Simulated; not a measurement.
Crystal: NbRu.

```
Ru Nb
1.0
     3.00000    0.00000    0.00000
     0.00000    3.00000    0.00000
     0.00000    0.00000    3.38000
Ru Nb
1 1
Direct
  0.50000 0.50000 0.50000
  0.00000 0.00000 0.00000
```

| Property | Result |
| --- | --- |
| Program | unnamed code |
| Task | relaxation of cell and atoms |
| Functional | BLYP |
| Dispersion | D4 |
| Potentials or basis | built-in PAW |
| Cutoff | 420 eV (not typed: the program's choice for these potentials) |
| k mesh | 9 × 9 × 8 |
| Occupations | fermi-dirac, width 0.05 eV |
| Spin | no spin polarisation |

At the start: volume 15.21 Å³/atom.

Q: Where does the relaxation end?

A: It ends after 5 steps and the volume is 16.09 Å³/atom (+5.8 %); space group P4/mmm (No. 123, to 0.05 Å).

The path:
```
step  energy change (eV)  largest force (eV/Å)  volume (Å³)
   1              0.0000                0.0000        30.42
   2             -0.0732                0.0000        32.40
   3             -0.0745                0.0000        32.19
   4             -0.0745                0.0000        32.17
   5             -0.0749                0.0000        32.17
```

Final structure:
```xyz
2
Lattice="3.0679 0.0000 0.0000 0.0000 3.0679 0.0000 0.0000 0.0000 3.4179" Properties=species:S:1:pos:R:3 pbc="T T T"
Ru    1.5340    1.5340    1.7090
Nb    0.0000    0.0000    0.0000
```

Caveat: the plane-wave basis is chosen anew once the cell has moved, so the energies of steps on either side of that aren't comparable; pairwise dispersion overbinds metals, which lowers pressure and volume; the PAW data sets come from PBE, with cores solved anew for the run's functional, which leaves a small shift of forces and pressure.

The BLYP+D4 cell relaxation behind this (2 atoms in its input) took 19 s on 2 threads of Intel Xeon at 2.5 GHz (Skylake/Cascade Lake), with a peak memory of 0.39 GiB. The command was `dft run input.yaml --threads 2 --pin off --max-ram 5632MiB --backend cpu --events-out ev --progress --plain --runs-dir out`. The host was shared with other jobs. The program was a development build.
